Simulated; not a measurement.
H2Se on a (110) slab of ZnSe (F-43m (No. 216)), 4 planes, outer planes ZnSe (top) and ZnSe (bottom), 1 a cell of 45.2 Å², relaxed and still whole (its atoms last):

```yaml
crystal:
  lattice:
    - [7.99728, 0.00000, 0.00000]
    - [0.00000, 5.65493, 0.00000]
    - [0.00000, 0.00000, 26.18216]
  atoms:
    - { symbol: Zn, position: [0.25000, 0.50000, 0.30555] }
    - { symbol: Zn, position: [0.75000, 0.50000, 0.30555] }
    - { symbol: Se, position: [0.50000, 0.25000, 0.30555] }
    - { symbol: Se, position: [0.00000, 0.25000, 0.30555] }
    - { symbol: Zn, position: [0.50000, 0.00000, 0.38191] }
    - { symbol: Zn, position: [0.00000, 0.00000, 0.38191] }
    - { symbol: Se, position: [0.75000, 0.75000, 0.38191] }
    - { symbol: Se, position: [0.25000, 0.75000, 0.38191] }
    - { symbol: Zn, position: [0.75385, 0.50574, 0.46153] }
    - { symbol: Zn, position: [0.24622, 0.50291, 0.46100] }
    - { symbol: Se, position: [0.99940, 0.25020, 0.45806] }
    - { symbol: Se, position: [0.50040, 0.25477, 0.45904] }
    - { symbol: Zn, position: [0.99680, 0.97725, 0.52924] }
    - { symbol: Zn, position: [0.50553, 0.93096, 0.51780] }
    - { symbol: Se, position: [0.24859, 0.73565, 0.53978] }
    - { symbol: Se, position: [0.75299, 0.72533, 0.54191] }
    - { symbol: Se, position: [0.99765, 0.26029, 0.60906] }
    - { symbol: H, position: [0.14237, 0.13549, 0.63221] }
    - { symbol: H, position: [0.11488, 0.44058, 0.58503] }
```

All numbers below come from DFT PBE+D3(BJ), scalar-relativistic, plane waves, PAW. Plane waves to 420 eV, a k mesh through Γ of 2×3×1 on the computed 19-atom cell and Gaussian smearing (0.05 eV); no spin polarisation. The cell repeats along c with a dipole correction in the vacuum.

It binds with 0.78 eV a molecule against the clean slab and the free molecule (no zero-point or thermal terms); its shortest contact is H–Se 2.31 Å. Take first-order desorption with no barrier to adsorption, no reaction on the face and an assumed prefactor of 10^13 s⁻¹.

Problem. How long does a molecule stay at 400 K?

Solution. τ = ν⁻¹·exp(E/k_BT) with k_BT = 0.0345 eV: E/k_BT = 22.6, so τ ≈ 7×10^-4 s. At about one hit a site a second (10⁻⁶ mbar) the coverage is near τ × 1 s⁻¹, so a layer needs roughly 1×10^-3 mbar.

Problem. Where does its peak lie in a desorption experiment heated at 5 K/s?

Solution. The peak obeys E/(k_B·T_p²) = (ν/β)·exp(−E/k_BT_p). Solving gives T_p ≈ 296 K (E/k_BT_p = 30.6). An error of 0.1 eV in E moves it by about 38 K, and larger molecules have larger prefactors, which lowers it.

Problem. Is this physisorption or chemisorption?

Solution. The tightest contact, Se–Zn 2.63 Å, is 1.09 times the sum of covalent radii, and deformation and lateral interaction add up to +0.19 eV. This is chemisorption.

The clean reference is an ideal cut relaxed in this small cell. Real faces with dangling bonds reconstruct or are passivated, and a lower clean face would weaken the binding, shorten τ and lower T_p.

The molecule may also break up before it leaves, which wasn't tried.

Wall times, where recorded: PBE+D3(BJ) cell relaxation (2 atoms), 17 s; PBE+D3(BJ) single point (3 runs, 3 to 19 atoms), 2.3 to 30 s each; PBE+D3(BJ) relaxation (4 runs, 3 to 19 atoms), 12 s to 7.3 min each. They ran on 4 threads of various Arm Neoverse and Intel Xeon processors. Launch command of the longest: `dft run input.yaml --threads 4 --pin off --max-ram 10240MiB --backend cpu --events-out ev --progress --plain --runs-dir out`. This isn't a like-for-like benchmark. The hosts were shared, so the times are rough. The program was a development build.
